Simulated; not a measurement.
## How the vibrations of Ti3AlN change with volume

Method: DFT PBE, scalar-relativistic, plane waves, PAW. Cutoff 420 eV, 10×10×10 k-points (Γ-centred), Fermi-Dirac smearing of 0.15 eV. No spin polarisation. Phonons by linear response, acoustic sum rule imposed.

Equilibrium structure at this level:
```cif
data_structure
_symmetry_space_group_name_H-M 'Pm-3m'
_symmetry_Int_Tables_number 221
_cell_length_a 4.1309
_cell_length_b 4.1309
_cell_length_c 4.1309
_cell_angle_alpha 90.000
_cell_angle_beta 90.000
_cell_angle_gamma 90.000
_cell_volume 70.49
loop_
_atom_site_label
_atom_site_type_symbol
_atom_site_symmetry_multiplicity
_atom_site_Wyckoff_symbol
_atom_site_fract_x
_atom_site_fract_y
_atom_site_fract_z
_atom_site_occupancy
Ti1 Ti 3 c 0.50000 0.00000 0.50000 1
Al1 Al 1 a 0.00000 0.00000 0.00000 1
N1 N 1 b 0.50000 0.50000 0.50000 1
```

In a metal, frequencies depend on the k mesh and the smearing, soft modes most. A semilocal functional can close a gap that the real compound has.


**Question.** Give the optical frequencies at Γ (cm⁻¹) at the three volumes and the mode Grüneisen parameters.

**Answer.**
```json
{"0.98 V": "201", "V": "197", "1.02 V": "192", "γ": "1.15", "degeneracy": "3"}
{"0.98 V": "258", "V": "252", "1.02 V": "246", "γ": "1.18", "degeneracy": "3"}
{"0.98 V": "275", "V": "267", "1.02 V": "260", "γ": "1.39", "degeneracy": "3"}
{"0.98 V": "651", "V": "627", "1.02 V": "604", "γ": "1.85", "degeneracy": "3"}
```

**Question.** What pressures hold the two strained cells, and what bulk modulus follows?

**Answer.** 3.36 GPa at 0.98 V and -3.02 GPa at 1.02 V, so B = −dP/d ln V ≈ 160 GPa.

Wall-clock times, where recorded: PBE single point (2 runs, 5 atoms), 1.6 to 1.7 s each on 2 threads of Intel Xeon 6975P-C (Granite Rapids); PBE cell relaxation (5 atoms), 15 s on 2 threads of Intel Xeon Platinum 8488C (Sapphire Rapids); PBE phonon run (3 runs), 53 to 57 s each on 2 threads of Intel Xeon 6975P-C (Granite Rapids). The times give a sense of scale, and aren't a controlled comparison. The hosts were shared with other jobs. The program was a development build.
